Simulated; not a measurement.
Runs of the program on Zn. Symmetry: P6_3/mmc, No. 194, hexagonal system. Conventional cell: a = 2.670 Å, b = 2.670 Å, c = 4.966 Å, α = 90.00°, β = 90.00°, γ = 120.00°. Around Zn (site symmetry -6m2) lie 12 Zn at 2.67 to 2.92 Å.

| level | pressure (GPa) |
| --- | --- |
| LDA | (a) |
| r2SCAN | -4.7 |
| PBEsol | -5.6 |
| PBE | -0.7 |

Alike in all rows: task band structure; potentials or basis all-electron LAPW, scalar-relativistic; no spin polarisation; cell as given; k mesh 11 × 11 × 6; cutoff (eV) 264; smearing fermi-dirac 0.05 eV; basis error allowed 0.001 eV/atom.

Fill in the values left out.

(a) -9.1.

Cost: 4 timed runs behind this (inputs of 2 atoms) took 18 to 21 s of wall time each, on one thread of Arm Neoverse V2. The hosts were shared, so the times are rough. The program was a development build.
